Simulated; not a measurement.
Crystal: Sn2Ir.

```
Ir Sn
1.0
     0.00000    3.16900    3.16900
     3.16900    0.00000    3.16900
     3.16900    3.16900    0.00000
Ir Sn
1 2
Cartesian
  0.0000 0.0000 0.0000
  4.7535 4.7535 4.7535
  1.5845 1.5845 1.5845
```

```yaml
Program: an electronic-structure code
Task: relaxation of cell and atoms
Functional: BLYP
Potentials_or_basis: built-in PAW
Cutoff: "420 eV (not typed: the program's choice for these potentials)"
k_mesh: 7 × 7 × 7
Occupations: fermi-dirac, width 0.05 eV
Spin: no spin polarisation
```

At the start: volume 21.22 Å³/atom.

**Question.** Where does the relaxation end?

**Answer.** It ends after 5 steps and the volume is 23.72 Å³/atom (+11.8 %); space group Fm-3m (No. 225, to 0.05 Å).

Step by step:
| step | energy change (eV) | largest force (eV/Å) | volume (Å³) |
| --- | --- | --- | --- |
| 1 | 0.0000 | 0.0000 | 63.65 |
| 2 | -0.2465 | 0.0000 | 73.42 |
| 3 | -0.2644 | 0.0000 | 71.65 |
| 4 | -0.2655 | 0.0000 | 71.15 |
| 5 | -0.2686 | 0.0000 | 71.15 |

Final structure:
```
Ir Sn
1.0
     0.00000    3.28885    3.28885
     3.28885    0.00000    3.28885
     3.28885    3.28885    0.00000
Ir Sn
1 2
Direct
  0.00000 0.00000 0.00000
  0.75000 0.75000 0.75000
  0.25000 0.25000 0.25000
```

Caveat: the plane-wave basis is chosen anew once the cell has moved, so the energies of steps on either side of that aren't comparable; the volume moved by +12 % from the deposited cell, more than functionals usually miss; the PAW data sets come from PBE, with cores solved anew for the run's functional, which leaves a small shift of forces and pressure.

A run of the BLYP cell relaxation behind this (3 atoms in its input) took 7.3 s on one thread of Intel Xeon at 2.3 GHz, with a peak memory of 0.4 GiB. Command: `dft run input.yaml --threads 1 --pin off --max-ram 3584MiB --backend cpu --events-out ev --progress --plain --runs-dir out`. The host was shared, and the program was a development build.
